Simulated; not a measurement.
This script for a comparison of functionals at one structure of SnO₂, space group R-3m with the program's Python interface holds a mistake.

`xc.py`:
```python
"""One structure of SnO2 under several functionals."""

import logging
import sys

import dft as az

logging.basicConfig(stream=sys.stdout, format="%(levelname)s %(message)s")
log = logging.getLogger("sno2")
log.setLevel(logging.INFO)


def main() -> None:
    system = (
        az.Lattice.of([1.617093, 0.933629, 4.800593], [-1.617093, 0.933629, 4.800593], [0.0, -1.867258, 4.800593])
        .atom("Sn", [0.5, 0.5, 0.5])
        .atom("O", [0.23717, 0.23717, 0.23717])
        .atom("O", [0.76283, 0.76283, 0.76283])
    )

    calc = (
        system.calculation()
        .occupations("fixed")
        .kpoints(spacing=0.4, center="monkhorst-pack")
        .basis(450)
        .stress()
        .band_table()
    )

    rows = []
    for value in ["blyp", "pbesol", "lda"]:
        report = calc.functional(value).run(threads=1, backend="cpu").report
        rows.append((value, report["free_energy_ev"] / len(report["lattice"]["sites"]), report["n_iterations"], sum(report["stress_gpa"][i][i] for i in range(3)) / 3, report["gap_by_band_count_ev"], report["n_kpoints"]))

    log.info("  functional   F/atom (eV)    iterations       P (GPa)  gap by band count (eV)      k-points")
    for row in rows:
        log.info(f"{str(row[0]):>12s}  {row[1]:12.5f}  {row[2]:12d}  {row[3]:12.3f}  {row[4]:22.3f}  {row[5]:12d}")


if __name__ == "__main__":
    main()
```

`python xc.py` gives:
```text
Traceback (most recent call last):
  File "xc.py", line 41, in <module>
    main()
    ~~~~^^
  File "xc.py", line 32, in main
    report = calc.functional(value).run(threads=1, backend="cpu").report
             ~~~~~~~~~~~~~~~~~~~~~~~~~~^^^^^^^^^^^^^^^^^^^^^^^^^^
  ...
dft.errors.InputError: .kpoints: center="monkhorst-pack" beside spacing= or density=, whose divisions the engine derives: the centring is half a step where a division is even and none where it is odd, and no deck key says so. Give the divisions (mesh= or length=), or center="gamma", with shift=0.5 for a mesh half a step off Γ  [kpoints.mp_grid.shift]
```
(Library frames cut from the traceback.)

Find the fault and give the corrected script.

The fault: a Monkhorst-Pack centre can't go with a spacing. Mended:

```diff
--- before
+++ after
@@ -23,3 +23,3 @@
         .occupations("fixed")
-        .kpoints(spacing=0.4, center="monkhorst-pack")
+        .kpoints(6, 6, 6)
         .basis(450)
```

After the fix:

Running `python xc.py` prints:
```text
INFO   functional   F/atom (eV)    iterations       P (GPa)  gap by band count (eV)      k-points
INFO         blyp   -2392.86085             6         3.673                   1.910            32
INFO       pbesol   -2357.00391             6        -5.141                   1.867            32
INFO          lda   -2329.83068             6        -9.159                   1.771            32
```

What to keep in mind:
- Semilocal gaps usually lie well under measured ones.
- Pressure is positive in compression.
- The structure comes from a database of computed cells and needn't be a stable or known phase.
- Gaps and levels are Kohn-Sham values on a finite set of k-points, without spin-orbit coupling.
- Total energies of different functionals can't be compared; pressures, moments and gaps at this one structure can.
- It ran for 7.7 s on 1 thread of Arm Neoverse N1, with other jobs on the host, peak memory 0.37 GiB.
